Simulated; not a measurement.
## Run times of several calculations on MgSe2O5

Cell: 32 atoms, space group Pbcn, a = 6.826 Å, b = 10.395 Å, c = 6.018 Å, α = 90.00°, β = 90.00°, γ = 90.00°.

All runs are DFT with the program on 1 thread of Intel Xeon Platinum 8488C (Sapphire Rapids) (x86_64; 4 cores open to the job, memory cap 3.0 GiB, no GPU), a shared host.

Q: Rank the runs by wall time, shortest first.
A. single point at relaxed positions, r2SCAN, 500 eV, 3×2×4 k-points, smearing 0.02 eV
B. single point, PBE, 420 eV, 3×2×4 k-points, smearing 0.02 eV
C. relaxation of the ions, PBE, 420 eV, 3×2×4 k-points, smearing 0.02 eV

A: B (68 s, 1.2 GiB), A (1.8 min, 2 GiB), C (3.7 min, 1.3 GiB).
